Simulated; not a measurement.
Trial inputs on HC

All trials start from this input:

```yaml
crystal:
  lattice:
    - [2.5281676507, 0.0, 0.0]
    - [-1.2640838253, 2.1894574105, 0.0]
    - [0.0, 0.0, 4.8734453]
  atoms:
    - { symbol: H, position: [0.33333333, 0.66666667, 0.77382808] }
    - { symbol: H, position: [0.66666667, 0.33333333, 0.22617192] }
    - { symbol: C, position: [0.33333333, 0.66666667, 0.54708427] }
    - { symbol: C, position: [0.66666667, 0.33333333, 0.45291573] }
basis:
  ecutwfc: 420
kpoints:
  mp_grid: { grid: [12, 12, 6] }
hamiltonian:
  xc: pbe
scf:
  occupations: { method: gaussian, width: 0.1 }
output:
  forces: true
  stress: true
  eigenvalues: true
```

Command:

```bash
dft run input.yaml --threads 1 --pin off --max-ram 1331MiB --backend cpu --events-out ev --progress --plain --runs-dir out
```

The run converges in 6 SCF iterations on 100 irreducible k-points: pressure 2.62 GPa, largest force 0.125 eV/Å, gap on the sampled k-points 3.40 eV.

The inputs are trials, many of them unsound on purpose. Their numbers show the effect of the settings and aren't properties of the material. Each trial's input is given as a difference from the reference's; energies are extrapolated to zero smearing where there is one, and pressure is positive in compression.

**Question.** Trial 1:

```diff
 kpoints:
-  mp_grid: { grid: [12, 12, 6] }
+  mp_grid: { grid: [6, 6, 4], shift: [0, 0, 0.5] }
 hamiltonian:
-  xc: pbe
+  xc: revpbe
```

What happens?

**Answer.** The run converges in 6 SCF iterations on 20 irreducible k-points: pressure 4.85 GPa, largest force 0.078 eV/Å, gap on the sampled k-points 4.04 eV. Forces of revPBE on these PAW sets can be off by 10 %.

**Question.** Trial 2:

```diff
 kpoints:
-  mp_grid: { grid: [12, 12, 6] }
+  mp_grid: { grid: [9, 9, 4] }
 scf:
-  occupations: { method: gaussian, width: 0.1 }
+  occupations: { method: cold, width: 0.51 }
+  convergence: { dr2_threshold: "1e-13 eV" }
```

How does this run end?

**Answer.** The run converges in 8 SCF iterations on 43 irreducible k-points: energy 0.07 meV per atom above the reference, pressure 2.63 GPa, largest force 0.124 eV/Å, gap on the sampled k-points 3.40 eV.

**Question.** Trial 3:

```diff
 kpoints:
-  mp_grid: { grid: [12, 12, 6] }
+  mp_grid: { kspacing: 0.89 }
```

How does this run end?

**Answer.** The run converges in 6 SCF iterations on 8 irreducible k-points: energy 20.2 meV per atom above the reference, pressure 2.99 GPa, largest force 0.111 eV/Å, gap on the sampled k-points 3.38 eV.

**Question.** Trial 4 (one atom moved):

```diff
 crystal:
   atoms:
-    - { symbol: H, position: [0.33333333, 0.66666667, 0.77382808] }
+    - { symbol: H, position: [0.3333333333, 0.6666666667, 0.7840877622] }
 scf:
-  occupations: { method: gaussian, width: 0.1 }
+  occupations: { method: cold, width: "0.005 Ry" }
```

What does the program give?

**Answer.** The run converges in 6 SCF iterations on 100 irreducible k-points: energy 6.86 meV per atom above the reference, pressure -0.58 GPa, largest force 1.159 eV/Å, gap on the sampled k-points 3.24 eV.

**Question.** Trial 5:

```diff
 crystal:
+  symmetry: { detect: false }
 kpoints:
-  mp_grid: { grid: [12, 12, 6] }
+  mp_grid: { grid: [7, 4, 3] }
 scf:
-  occupations: { method: gaussian, width: 0.1 }
+  occupations: { method: fixed }
```

What happens?

**Answer.** The run converges in 6 SCF iterations on 43 irreducible k-points: energy 5.28 meV per atom above the reference, pressure 2.64 GPa, largest force 0.136 eV/Å, gap on the sampled k-points 4.20 eV.

**Question.** Trial 6:

```diff
 basis:
+  xc_grid: 4
 kpoints:
-  mp_grid: { grid: [12, 12, 6] }
+  mp_grid: { grid: [4, 12, 2] }
 scf:
-  occupations: { method: gaussian, width: 0.1 }
+  occupations: { method: fixed }
+  n_extra_bands: 0
+  max_iter: 30
+  convergence: { dr2_threshold: "1e-11 eV" }
```

How does this run end?

**Answer.** The run converges in 7 SCF iterations on 34 irreducible k-points: energy 9.18 meV per atom above the reference, pressure 2.89 GPa, largest force 0.075 eV/Å, gap on the sampled k-points 3.39 eV. It warns that the mesh lowers the symmetry.

**Question.** Trial 7:

```diff
 hamiltonian:
-  xc: pbe
+  xc: lda
 scf:
-  occupations: { method: gaussian, width: 0.1 }
+  occupations: { method: methfessel_paxton, width: 3.3 }
+  mixing: { algorithm: broyden }
+  max_iter: 64
```

What happens?

**Answer.** The run converges in 6 SCF iterations on 100 irreducible k-points: pressure -5.19 GPa, largest force 0.204 eV/Å.

**Question.** Trial 8 (atom left out):

```diff
 crystal:
   atoms:
-    - { symbol: H, position: [0.66666667, 0.33333333, 0.22617192] }
 kpoints:
-  mp_grid: { grid: [12, 12, 6] }
+  mp_grid: { grid: [1, 11, 4] }
 scf:
-  occupations: { method: gaussian, width: 0.1 }
+  occupations: { method: gaussian, width: "0.005 Ry" }
 output:
+  populations: true
```

What does the program give?

**Answer.** The run converges in 9 SCF iterations on 23 irreducible k-points: pressure 0.95 GPa, largest force 7.359 eV/Å, no gap. It warns that the mesh lowers the symmetry.

Wall time of the runs: revPBE single point (4 atoms), 0.45 s; PBE single point (7 runs, 3 to 4 atoms), 0.34 to 1.8 s each; LDA single point (4 atoms), 1.1 s. They ran on one thread (processor not recorded). Each time covers all that its run computed. The program was a development build.
